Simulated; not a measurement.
# MoP: one contact scaled

The task here is to estimate one member of a computed series from the others.

Computed with an electronic-structure code (DFT PBE, with the methods named in each step, unless a step's input says otherwise).

3 further runs of the same task are left out: 3 that didn't finish.

### Starting point

The structure is hexagonal, space group P-6m2 (No. 187). The conventional cell has a = 3.235 Å, b = 3.235 Å, c = 3.182 Å, α = 90.00°, β = 90.00°, γ = 120.00°. Mo (site symmetry -6m2) is surrounded by 6 P at 2.45 Å. P (site symmetry -6m2) has 6 Mo at 2.45 Å as nearest neighbours.

Coordinates:

```
Mo P
1.0
     3.23476    0.00000    0.00000
    -1.61738    2.80138    0.00000
     0.00000    0.00000    3.18228
Mo P
1 1
Direct
  0.00000 0.00000 0.00000
  0.33333 0.66667 0.50000
```

Atoms are numbered in the order of the input: Mo1, P2.

The first run:

input.yaml reads:

```yaml
crystal:
  lattice:
    - [3.2347550738, 0.0, 0.0]
    - [-1.6173775369, 2.8013800689, 0.0]
    - [0.0, 0.0, 3.18227878]
  atoms:
    - { symbol: Mo, position: [0.0, 0.0, 0.0] }
    - { symbol: P, position: [0.3333333333, 0.6666666667, 0.5] }
kpoints:
  mp_grid: { grid: [11, 11, 9] }
scf:
  occupations: { method: fermi_dirac, width: 0.05 }
hamiltonian:
  xc: pbe
  pseudopotentials: { kind: paw }
output:
  forces: true
  stress: true
  eigenvalues: true
  efg: { contact_densities: true }
  populations: true
```

Started as:

```console
dft run input.yaml --threads 1 --pin off --max-ram 2048MiB --backend cpu --events-out ev --progress --plain --runs-dir out
```

Steps of the session up to this table: Shortest bond scaled by 1, PAW; Shortest bond scaled by 1.1, PAW; Shortest bond scaled by 0.94, PAW; Shortest bond scaled by 0.82, PAW; Shortest bond scaled by 0.76, PAW; Shortest bond scaled by 0.76, PAW (source dft).

One table of the session follows, with a row left open; its other results are not shown here.

| method | length (Å) | F from the given length (eV/cell) | force along the bond (eV/Å) | pressure (GPa) | largest force (eV/Å) |
| --- | --- | --- | --- | --- | --- |
| PAW | 1.865 | 3.430 | 15.606 | 49.14 | 15.618 |
| PAW | 2.012 | 1.667 | 8.941 | 26.20 | 8.957 |
| PAW | 2.306 | ? | ? | ? | ? |
| PAW | 2.453 | 0.000 | 0.000 | 1.83 | 0.000 |
| PAW | 2.699 | 0.405 | -3.265 | 7.92 | 3.271 |
| PAW (source dft) | 1.865 | – | 15.623 | 49.27 | 15.635 |

Estimate the missing values for PAW, 2.306.

As computed: F from the given length (eV/cell): 0.157; force along the bond (eV/Å): 2.186; pressure (GPa): 4.22; largest force (eV/Å): 2.189.

Caveats from the session: Warnings in the runs' records: gradients without spin orbit.

Timing: 6 timed runs behind this (inputs of 2 atoms) took 5.3 to 30 s of wall time each (median 16 s), on one thread of Arm Neoverse V1. The hosts were shared with other jobs. The program was a development build.
